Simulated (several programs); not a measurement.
**CuCl (P6_3mc) from semi-empirical methods to plane-wave DFT**

A 4-atom cell of CuCl started from a crystallographic database, relaxed with r2SCAN in the unnamed code, was computed with several methods. It is hexagonal, P6_3mc (No. 186); a = 3.764 Å, c = 6.267 Å in the conventional setting, 19.22 Å³ an atom. Cu is surrounded by 4 Cl at 2.30–2.33 Å; Cl is surrounded by 4 Cu at 2.30–2.33 Å. Calculated for a static, non-magnetic cell.

```cif
data_structure
_symmetry_space_group_name_H-M 'P 1'
_symmetry_Int_Tables_number 1
_cell_length_a 3.7637
_cell_length_b 3.7637
_cell_length_c 6.2672
_cell_angle_alpha 90.000
_cell_angle_beta 90.000
_cell_angle_gamma 120.000
_cell_volume 76.88
loop_
_atom_site_label
_atom_site_type_symbol
_atom_site_fract_x
_atom_site_fract_y
_atom_site_fract_z
_atom_site_occupancy
Cu1 Cu 0.33333 0.66667 0.00904 1
Cu2 Cu 0.66667 0.33333 0.50904 1
Cl1 Cl 0.33333 0.66667 0.37596 1
Cl2 Cl 0.66667 0.33333 0.87596 1
```

Gaps and times are for a single point on this cell; volume and bulk modulus come from each method's own relaxation or energy curve at fixed shape, which is too stiff where a cell has free coordinates or axes. Times are rough, from shared hosts (Arm Neoverse V2), and each method has its own mesh and cell size. A dagger marks a closed or tiny gap in a crystal that DFT finds insulating: a failure of the method or a wrong SCF state. A double dagger marks a value from a curve with shape and coordinates held. A star marks a curve whose lowest point is an end point. PM6 (MOPAC), PM7 (MOPAC), GFN1-xTB (tblite), GFN2-xTB (tblite) treat a cluster of cells at its zone centre, which samples few k points: where these miss a band edge, the gap comes out too large for that reason alone. Gaps from k meshes are read at a limited set of points (mesh, symmetry points, PBE's band edges), so each method's own least gap may be somewhat smaller. xTB and the PM methods were fitted mostly to molecules, and can miss a solid's gap by electronvolts. Minimal bases can be far off for gaps. Times of the plane-wave ladder aren't listed, since it ran on unlike processors and cards. GLLB-SC's gap includes the derivative discontinuity. d marks a direct gap, i an indirect one (no mark: not told apart), a dash a value that wasn't computed or didn't pass its checks.

```tsv
method	kind	gap (eV)	own volume (Å³/atom)	bulk modulus (GPa)	atoms computed	processor time
PBEsol	semilocal	–	18.49	–	4	–
light PBE (260 eV and a coarse mesh)	light plane-wave	0.89 d	–	–	4	2.1 s
GFN1-xTB (tblite)	tight binding	1.84	20.97*‡	59*‡	cluster	–
GFN2-xTB (tblite)	tight binding	2.65	18.61‡	59‡	cluster	–
PBE/SZV (CP2K)	small basis	0.00†	–	–	4	–
PBE/single zeta (GPAW)	small basis	overlap 0.03†	–	–	4	–
PBE	semilocal	0.63 d	19.95	48‡	4	–
PM6 (MOPAC)	semi-empirical	3.02	–	–	cluster	–
r2SCAN	semilocal	1.01 d	19.22	57‡	4	–
LDA	semilocal	0.49 d	17.64	–	4	–
PBE/DZVP (CP2K)	small basis	0.58 d	20.36‡	45‡	4	–
PM7 (MOPAC)	semi-empirical	1.49	20.51‡	21‡	cluster	–
GLLB-SC (GPAW)	model potential	2.59	–	–	4	–
PBE0	hybrid	3.17 d	–	–	4	–
HSE06	hybrid	2.45 d	20.24	–	4	–
Hartree-Fock	exact exchange	11.14 d	–	–	4	–
r2SCAN0	hybrid	3.43 d	–	–	4	–
```

Against HSE06 (2.45 eV) and with closed or daggered gaps left aside, the nearest gap at the points sampled is that of GLLB-SC (GPAW) (+0.14 eV) and the farthest that of Hartree-Fock (+8.69 eV). HSE06 is only a yardstick of convenience, and nearness to it can be luck.

Volumes against r2SCAN's: PBEsol -3.8 %, PBE +3.8 %, LDA -8.2 %, HSE06 +5.3 %.
